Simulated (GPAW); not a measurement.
Input of a GPAW 26.7.0 run:

Contents of run.py:

```python
from ase import Atoms
from ase.dft.bandgap import bandgap
from ase.io import write
from ase.units import GPa
from gpaw import GPAW, PW

atoms = Atoms(['Se', 'K'],
              cell=[[0.0, 3.372713, 3.372713],
                    [3.372713, 0.0, 3.372713],
                    [3.372713, 3.372713, 0.0]],
              scaled_positions=[[0.5, 0.5, 0.5],
                                [0.0, 0.0, 0.0]],
              pbc=True)

calc = GPAW(mode=PW(600),
            xc='PBE',
            kpts={'size': (7, 7, 7), 'gamma': True},
            occupations={'name': 'fermi-dirac', 'width': 0.05},
            nbands=16,
            convergence={'density': 1e-05, 'energy': 1e-05},
            maxiter=150,
            txt='gpaw.txt')
atoms.calc = calc
energy = atoms.get_potential_energy()
forces = atoms.get_forces()
stress = atoms.get_stress()
calc.write('gs.gpw')
write('result.traj', atoms)
print(f'Energy: {energy:.6f} eV')
print('Forces (eV/A):')
print(forces.round(4))
print('Stress (GPa):', (stress / GPa).round(3))
print('Fermi level:', round(calc.get_fermi_level(), 4), 'eV')
print(f'Gap: {bandgap(calc)[0]:.4f} eV, direct: {bandgap(calc, direct=True)[0]:.4f} eV')
```

Potentials or basis: GPAW PAW data sets (gpaw-data 1.2.1), pw.

Launch:

```console
$ OMP_NUM_THREADS=1 python run.py
```

**Question.** What does it give for the band gap on the k mesh?

**Answer.** None (metal or under the smearing width).

**Question.** Estimate the pressure.

**Answer.** -0.2 GPa.

Timing: the PBE single point behind this (2 atoms in its input) needed 16 s on one thread of Arm Neoverse V1. The host was shared, so the time is rough.
